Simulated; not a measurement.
## GdBi under changes of volume

One of the cells (32.589 Å³/atom); the others are scaled copies at fixed shape and fractional positions:

```xyz
2
Lattice="0.0000 3.1941 3.1941 3.1941 0.0000 3.1941 3.1941 3.1941 0.0000" Properties=species:S:1:pos:R:3 pbc="T T T"
Bi    3.1941    3.1941    3.1941
Gd    0.0000    0.0000    0.0000
```

The cell is a database's computed one.

- Program: an electronic-structure code
- Functional: PBE
- Potentials or basis: built-in PAW
- Cutoff: 420 eV (not typed: the program's choice for these potentials)
- k mesh: 7 × 7 × 7
- Occupations: fermi-dirac, width 0.05 eV
- Spin: collinear spin, ferromagnetic start
- Starting moments: [0.0, 7.0] μB

```tsv
volume (Å³/atom)	energy over the lowest point (meV/atom)	pressure (GPa)
30.633	25.98	4.0
31.285	12.34	2.7
31.937	3.84	1.5
32.589	0.00	0.4
33.240	0.35	-0.5
33.892	4.44	-1.4
34.544	?	?
```

Task: What does the run at 34.544 Å³/atom give?

Result: Energy over the lowest point 11.89 meV/atom; pressure -2.2 GPa.

Worked out: A Birch-Murnaghan fit of order 3 (a polynomial in V^(-2/3)) to the other rows has its minimum at 32.86 Å³/atom with B0 = V·E''(V) = 50 GPa and B' = 4.3. It gives 11.94 meV/atom at 34.544 Å³/atom, against the run's 11.89, and -dE/dV = -2.2 GPa, against -2.2.

Energies are extrapolated to zero smearing.

Caveats: without U or exact exchange the f levels are misplaced, which can close gaps and shift moments and volumes.

Time and hardware: 7 timed runs behind this (PBE single point; inputs of 2 atoms) took 3.4 to 5.3 s of wall time each (median 4.1 s), on 2 threads of Arm Neoverse V1. Launch command: `dft run input.yaml --threads 2 --pin off --max-ram 5120MiB --backend cpu --events-out ev --progress --plain --runs-dir out`. The hosts were shared, so the times are rough. The program was a development build.
